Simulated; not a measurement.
A run of the program:

Contents of input.yaml:

```yaml
crystal:
  lattice:
    - [0.0, 2.92585, 2.92585]
    - [2.92585, 0.0, 2.92585]
    - [2.92585, 2.92585, 0.0]
  atoms:
    - { symbol: Hg, position: [0.0, 0.0, 0.0] }
    - { symbol: S, position: [0.75, 0.75, 0.75] }
hamiltonian:
  xc: pbe
  pseudopotentials: { kind: paw }
kpoints:
  mp_grid: { grid: [6, 6, 6] }
  band_path:
    path:
      - [[0.0, 0.0, 0.0], [0.5, 0.0, 0.5], [0.5, 0.25, 0.75], [0.375, 0.375, 0.75], [0.0, 0.0, 0.0], [0.5, 0.5, 0.5], [0.625, 0.25, 0.625], [0.5, 0.25, 0.75], [0.5, 0.5, 0.5], [0.375, 0.375, 0.75]]
      - [[0.625, 0.25, 0.625], [0.5, 0.0, 0.5]]
    npoints: 14
scf:
  occupations: { method: fermi_dirac, width: 0.05 }
  n_extra_bands: 6
output:
  forces: true
  stress: true
  eigenvalues: true
  fatbands: false
  write_density: true
  write_potential: true
  elf: true
  volumetric_format: npy
```

Potentials or basis: built-in PAW.

Run with:

```console
$ dft run input.yaml --threads 2 --pin off --max-ram 5632MiB --backend cpu --events-out ev --progress --plain --runs-dir out
```

Hardware: 2 threads of Arm Neoverse V1, with other jobs on the host.

Q: Estimate the wall time of this run.

A: It took 3.3 s on 2 threads of Arm Neoverse V1, on a shared host, peak memory 0.33 GiB. Counts: scf iterations 6, plane waves 941, k points 16, bands 19.
